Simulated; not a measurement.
Runs of the program on SrAs2Pd2. It takes space group I4/mmm (No. 139, tetragonal). Conventional cell: a = 4.398 Å, b = 4.398 Å, c = 10.309 Å, α = 90.00°, β = 90.00°, γ = 90.00°. Pd (site symmetry -4m2) has 4 As at 2.56 Å as nearest neighbours. Sr (site symmetry 4/mmm) is surrounded by 8 As at 3.36 Å and 8 Pd at 3.39 Å. As (site symmetry 4mm) has 1 As at 2.55 Å and 4 Pd at 2.56 Å as nearest neighbours. The cell is a database's computed one.

```tsv
task	level	cell	smearing	points for each segment of the path	gap on the mesh (eV)	pressure (GPa)	relaxed volume (Å³/atom)	largest force (eV/Å)
relaxation of cell and atoms	revPBE	relaxed	fermi-dirac 0.05 eV	-	none	0.0	20.87	0.01
band structure	BLYP	as given	fermi-dirac 0.05 eV	14	none	(a)	-	0.19
band structure	revPBE	as given	fermi-dirac 0.05 eV	14	none	(b)	-	(c)
single point	PBE	as given	gaussian 0.012 eV	-	none	1.9	-	0.05
relaxation of cell and atoms	BLYP	relaxed	fermi-dirac 0.05 eV	-	none	0.0	21.89	-
```

Alike in all rows: potentials or basis built-in PAW; no spin polarisation; k mesh 9 × 9 × 9; cutoff (eV) 420.

**Question.** Estimate the missing entries.

**Answer.** (a) 7.9; (b) 3.8; (c) 0.08.

Caveats: the PAW data sets come from PBE, with cores solved anew for the run's functional, which leaves a small shift of forces and pressure (some runs); the plane-wave basis is chosen anew once the cell has moved, so the energies of steps on either side of that aren't comparable (some runs).

A k mesh can miss the band edges, and the runs leave out spin-orbit coupling on As, Pd, Sr.

A gap of «none» marks a metal or a gap under the smearing width.

Wall time of the runs with 5 atoms in the input: PBE single point, 2.7 s; BLYP band structure, 7.3 s; revPBE band structure, 9.1 s; revPBE cell relaxation, 16 s; BLYP cell relaxation, 18 s. They ran on 2 threads of AMD EPYC 9R45 (Zen 5). Launch command: `dft run input.yaml --threads 2 --pin off --max-ram 5632MiB --backend cpu --events-out ev --progress --plain --runs-dir out`. The times give a sense of scale, and aren't a controlled comparison. The hosts were shared, and the program was a development build.
